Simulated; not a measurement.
CsCdCl₃: energy along a strain

CsCdCl₃, Pm-3m, a = 5.200 Å (as given, not relaxed at this level: 0.1 GPa). The structure is a COD entry; whether it is the stable form wasn't checked. The program: PBEsol, PAW, 420 eV, Γ-centred 6×6×6 mesh on 5 atoms, Gaussian smearing 0.05 eV; no spin polarisation. Cell vectors (Å): 5.200 0.000 0.000; 0.000 5.200 0.000; 0.000 0.000 5.200. The cell is strained by x per cent times the pattern (1 -1 0 0 0 0) in the order xx yy zz yz xz xy (engineering shears), with fractional coordinates held. y is the free energy over the start, V0 = 28.122 Å³/atom. Symmetry makes y even in x.

| x (%) | y (meV/atom) |
| --- | --- |
| -2.00 | ? |
| -1.00 | 0.76 |
| 0.00 | 0.00 |
| 0.50 | 0.19 |
| 0.75 | 0.43 |
| 1.25 | 1.18 |
| 1.50 | 1.70 |
| 1.75 | 2.32 |

Fit y = c2 x² + c4 x⁴ to the other rows, get the stiffness along the pattern, and predict the missing energy.

Least squares on the rows shown. y = 0.7571 x² − 7.195×10⁻⁵ x⁴. The clamped-ion stiffness p·C·p = 2 × 7.571 eV × 160.2 / 28.122 Å³ = 86 GPa. At x = -2.00 the fit asked for gives 3.03 meV/atom. The run gave 3.03 meV/atom, the same to the digits shown.

Symmetry holds off the tilts and polar distortions that many cubic perovskites undergo.

Time and hardware: 8 of the runs behind this (PBEsol single point; inputs of 5 atoms) needed 5.4 to 16 s of wall time each (median 15 s), on one thread (processor not recorded). The program was a development build.
